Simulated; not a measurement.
What DFT gives for K2SbF5

```xyz
16
Lattice="6.3393 0.0000 0.0000 3.1697 -6.9309 0.0000 0.0000 0.0000 -6.5883" Properties=species:S:1:pos:R:3 pbc="T T T"
K     6.3393   -3.4363   -4.9412
K     3.1697   -3.4945   -1.6471
F     4.6493   -5.2855   -6.3636
F     4.8597   -1.6454   -3.0695
F     1.4796   -1.6454   -0.2247
F     8.0294   -5.2855   -3.5188
F     4.8597   -1.6454   -0.2247
F     4.6493   -5.2855   -3.5188
F     8.0294   -5.2855   -6.3636
F     1.4796   -1.6454   -3.0695
F     3.1697   -3.7399   -4.9412
F     6.3393   -3.1910   -1.6471
K     6.3393   -5.9578   -1.6471
K     3.1697   -0.9731   -4.9412
Sb    3.1697   -5.6889   -4.9412
Sb    6.3393   -1.2420   -1.6471
```

Method: PBE, no spin polarisation; PAW, plane waves to 420 eV, 5×5×4 Γ-centred mesh, fermi-dirac occupations (width 0.1 eV), atoms fixed.

Formation energy: -2.62 eV an atom against the elements' usual phases (free molecules for gases, crystals otherwise, with no correction for O₂ or N₂), so it is bound against them; other compounds may still compete. Relaxing would lower it.
Contacts: F–Sb at 1.95 Å: least valence density 0.78 e/Å³ and ELF 0.24 there. K–F at 2.61 Å: least valence density 0.13 e/Å³ and ELF 0.04 there, a closed-shell (ionic or weak) contact. Both are smooth PAW fields, read partly inside the augmentation spheres.
Electronic structure: The gap on the k mesh is 4.83 eV; the mesh may miss the band edges, so the true gap of this level can be smaller.
Forces: The largest is on F12 (and as large on other atoms): 0.87 eV/Å, components (0.00, -0.87, 0.00). It makes 180° with the line to a nearest neighbour, Sb16 at 1.95 Å, pointing away from it.

Origin: a database entry at a rescaled volume. Caveats: an odd or shifted mesh can miss the band edges, so this level's true gap may be smaller; no spin-orbit coupling, which can shift this gap by tenths of an eV.

The run behind this (16 atoms in its input) took 2.1 min on one thread (processor not recorded). The program was a development build.
